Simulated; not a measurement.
The system is IrPt.

```xyz
2
Lattice="1.3924 0.8039 4.4997 -1.3924 0.8039 4.4997 0.0000 -1.6078 4.4997" Properties=species:S:1:pos:R:3 pbc="T T T"
Pt    0.0000    0.0000    6.7495
Ir    0.0000    0.0000    0.0000
```

The cell comes from a database or a generator and needn't be the stable form of this composition.

Program: an electronic-structure code. Alike in all runs: task single point; potentials or basis built-in PAW; cell as given; smearing fermi-dirac 0.05 eV; the mesh is coarse, so values aren't converged.

Task: Order these runs on this cell by their pressure, lowest first.
A. level HSE06; spin SOC, no magnetisation; k mesh 5 × 5 × 5; cutoff (eV) 420
B. level r2SCAN50; spin off; k mesh 6 × 6 × 6; cutoff (eV) 500
C. level r2SCANh; spin off; k mesh 6 × 6 × 6; cutoff (eV) 500
D. level PBEsol0; spin off; k mesh 6 × 6 × 6; cutoff (eV) 420
E. level B3LYP; spin off; k mesh 6 × 6 × 6; cutoff (eV) 420

Result: B (-21.3 GPa), D (-19.5 GPa), C (-11.6 GPa), A (-9.1 GPa), E (2.9 GPa).

Caveats: all runs use coarse meshes; the PAW data sets come from PBE, with cores solved anew for the run's functional, which leaves a small shift of forces and pressure; the thresholds are loose for stress; so large a pressure means that the cell lies far from this level's equilibrium, or that cutoff or potentials fall short (some runs).

Wall time of the runs with 2 atoms in the input: r2SCANh single point, 23 s; B3LYP single point, 33 s; r2SCAN50 single point, 57 s; HSE06 single point with spin-orbit coupling, 61 s; PBEsol0 single point, 63 s. They ran on one NVIDIA H100 GPU, with 2 threads of AMD EPYC 7R13 (Zen 3). This isn't a like-for-like benchmark. The hosts were shared, so the times are rough. The program was a development build.
